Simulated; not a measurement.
# SrSnO₃: do energies and stresses tell the same story?

These are results of DFT PBE, scalar-relativistic, plane waves, PAW, not measurements.

Plane waves to 420 eV, a k mesh through Γ of 8×8×8 on the computed 10-atom cell and Gaussian smearing (0.02 eV); no spin polarisation.

Relaxed cell: I4/mcm, a = 5.734 Å, b = 5.734 Å, c = 8.336 Å, α = 90.00°, β = 90.00°, γ = 90.00°, 10 atoms in the primitive cell. Whether it is the stable form of this composition wasn't checked.

Energies at zero smearing and pressures from the stress tensor, at volumes with shape and atoms relaxed:
```tsv
V (Å³/atom)	E − E(first) (meV/atom)	P (GPa)
12.060	0.00	23.53
12.471	-50.57	16.10
12.882	-83.59	9.81
13.294	-101.74	4.50
13.705	-107.38	0.01
14.116	-102.43	-3.79
14.527	-88.55	-6.95
15.075	-58.63	-10.40
```

Q: Check P = −dE/dV between neighbouring volumes, and get the bulk modulus from the pressures alone.

A: With 1 eV/Å³ = 160.2 GPa:
| middle V (Å³/atom) | −ΔE/ΔV (GPa) | mean P (GPa) |
| --- | --- | --- |
| 12.266 | 19.708 | 19.814 |
| 12.677 | 12.868 | 12.954 |
| 13.088 | 7.071 | 7.155 |
| 13.499 | 2.200 | 2.255 |
| 13.910 | -1.931 | -1.889 |
| 14.321 | -5.407 | -5.369 |
| 14.801 | -8.744 | -8.677 |

The two differ by 0.11 GPa at most. The mean of two end pressures misses the average over a step by about ΔV² P″/12, up to 0.10 GPa here; with that taken off 0.01 GPa remains. Around V = 13.705 Å³/atom, the two neighbours give B = −V ΔP/ΔV = 13.705 × 8.29 / 0.822 = 138.1 GPa, against B0 = 136.7 GPa from the Birch–Murnaghan fit of the energies.

Cost: 9 runs of about 22 core-minutes in all, on Arm Neoverse V1 (shared hosts).